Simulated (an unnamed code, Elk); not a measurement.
# Fe: computed DOS

```cif
data_structure
_symmetry_space_group_name_H-M 'Im-3m'
_symmetry_Int_Tables_number 229
_cell_length_a 2.8780
_cell_length_b 2.8780
_cell_length_c 2.8780
_cell_angle_alpha 90.000
_cell_angle_beta 90.000
_cell_angle_gamma 90.000
_cell_volume 23.84
loop_
_atom_site_label
_atom_site_type_symbol
_atom_site_symmetry_multiplicity
_atom_site_Wyckoff_symbol
_atom_site_fract_x
_atom_site_fract_y
_atom_site_fract_z
_atom_site_occupancy
Fe1 Fe 2 a 0.00000 0.00000 0.00000 1
```

The runs use the primitive cell with vectors (-1.439, 1.439, 1.439), (1.439, -1.439, 1.439), (1.439, 1.439, -1.439) Å, to which the k mesh refers.

The geometry is COD entry 9013474, unchecked; take it as a test cell. It was measured hot, at 722 K.

Runs of this kind can end on a higher state of the open shell or of the magnetic order, so this needn't be the ground state of the method.

Computed with Elk 11.2.3 with local patches, DFT, PBE, all-electron APW+lo, Dirac cores, scalar-relativistic bands.

Settings: a Γ-centred 16×16×16 k mesh, Fermi–Dirac smearing of 0.0816 eV, R·Kmax = 8 on the mean sphere radius, lmax = 10, spin-polarised from start moments Fe up, ending with a cell moment of 2.26 μB; the unnamed code's LAPW agrees with Elk's plain run of this crystal in finding no gap and within 0.2 μB a magnetic atom in the moment (where the two part, Elk's levels and gaps are left out).

(1) Which of the resolved shells contributes most within 0.3 eV of the Fermi level?

(2) Where is the centre of the filled Fe d states between -15 eV and the top of the filled states?

(3) Tabulate the density of states.

Answers

(1) Fe d, with 86 % of all states there; Fe p follows with 4 %.

(2) -1.82 eV from the Fermi level.

(3) States per eV and cell, averaged over 0.6 eV, from -5.5 to 3.5 eV, with energies (bin centres) from the Fermi level; empty bins are left out. The partial columns, the largest 4 alone, are parts inside the muffin-tin spheres by angular momentum, or the part between the spheres (interstitial), summed over atoms of an element and both spins.
| E (eV) | spin-up | spin-down | Fe d | interstitial | Fe p | Fe s |
| --- | --- | --- | --- | --- | --- | --- |
| -5.3 | 0.12 | 0.08 | 0.03 | 0.10 | 0.02 | 0.06 |
| -4.8 | 0.34 | 0.10 | 0.16 | 0.17 | 0.03 | 0.08 |
| -4.2 | 0.78 | 0.14 | 0.52 | 0.27 | 0.04 | 0.08 |
| -3.6 | 0.70 | 0.24 | 0.60 | 0.24 | 0.04 | 0.06 |
| -3.0 | 1.21 | 0.38 | 1.17 | 0.31 | 0.05 | 0.05 |
| -2.4 | 1.25 | 0.55 | 1.33 | 0.35 | 0.08 | 0.04 |
| -1.9 | 0.57 | 0.52 | 0.84 | 0.20 | 0.05 | 0.01 |
| -1.3 | 1.59 | 1.23 | 2.40 | 0.34 | 0.07 | 0.01 |
| -0.7 | 1.52 | 1.19 | 2.31 | 0.29 | 0.08 | 0.01 |
| -0.1 | 0.74 | 0.46 | 1.03 | 0.12 | 0.04 | 0.01 |
| 0.5 | 0.22 | 0.33 | 0.46 | 0.06 | 0.02 | 0.01 |
| 1.0 | 0.16 | 0.89 | 0.91 | 0.10 | 0.03 | 0.01 |
| 1.6 | 0.15 | 1.54 | 1.53 | 0.11 | 0.03 | 0.01 |
| 2.2 | 0.14 | 1.28 | 1.28 | 0.09 | 0.03 | 0.01 |
| 2.8 | 0.13 | 0.28 | 0.30 | 0.07 | 0.04 | 0.01 |
| 3.3 | 0.12 | 0.20 | 0.19 | 0.07 | 0.04 | 0.01 |

Wall times: unnamed code, 43 s on one thread (processor not recorded). Some hosts were shared, so the times are rough. The unnamed code was a development build.
